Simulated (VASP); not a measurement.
## CdH2O2: single point with PBE

CdH2O2:

```
Cd H O
1.0
     3.83982    0.00000    0.00000
    -1.91991    3.32538    0.00000
     0.00000    0.00000    4.44139
Cd H O
1 2 2
Direct
  0.33333 0.66667 0.98730
  0.00000 0.00000 0.00808
  0.66667 0.33333 0.43189
  0.00000 0.00000 0.78619
  0.66667 0.33333 0.21189
```

The cell comes from a database or a generator and needn't be the stable form of this composition.

```json
{
 "Program": "VASP 6.6.1",
 "Task": "single point",
 "Functional": "PBE",
 "Potentials or basis": "VASP PAW PBE potentials, release 64 (Cd, H, O)",
 "Cutoff": "520 eV",
 "k mesh": "6 × 6 × 4",
 "Occupations": "gaussian, width 0.1 eV",
 "Spin": "no spin polarisation",
 "Dipole correction": "no",
 "Further INCAR settings": "ALGO = Fast; EDIFF = 1e-07; NBANDS = 21"
}
```

The pressure is -0.7 GPa, the largest force is 0.197 eV/Å and the band gap on the k mesh is 1.23 eV, indirect (least direct gap 1.76 eV).

Forces in eV/Å, atoms in the order of the input:
```
Cd   0.000  0.000 -0.053
H    0.000  0.000  0.027
H    0.000  0.000 -0.031
O    0.000  0.000  0.197
O    0.000  0.000 -0.139
```

Stress tensor (GPa, compression positive):
```
-0.94  0.00  0.00
 0.00 -0.94  0.00
 0.00  0.00 -0.22
```

Levels at points of the mesh, in eV from the valence-band top:
```csv
k point,band 9,band 10,band 11,band 12,band 13,band 14,band 15,band 16,band 17,band 18
"(0.00, 0.00, 0.00)",-3.82,-0.92,-0.92,-0.53,-0.53,1.23,6.22,10.07,10.88,10.88
"(0.50, 0.00, 0.00)",-3.95,-3.09,-2.25,-1.66,0.00,5.22,6.16,8.36,9.89,11.39
"(0.00, 0.00, 0.50)",-4.57,-1.04,-1.04,-0.38,-0.38,3.06,4.82,10.24,10.93,10.93
"(0.50, 0.00, 0.50)",-4.32,-2.43,-1.99,-1.55,-0.28,5.41,6.28,8.20,9.08,11.95
```

It took 20 s on 1 thread of Intel(R) Xeon(R) 6975P-C (Granite Rapids), with other jobs on the host, peak memory 0.18 GiB.

A k mesh can miss the band edges. A hybrid or GW would open this gap; PBE tends to underestimate it.
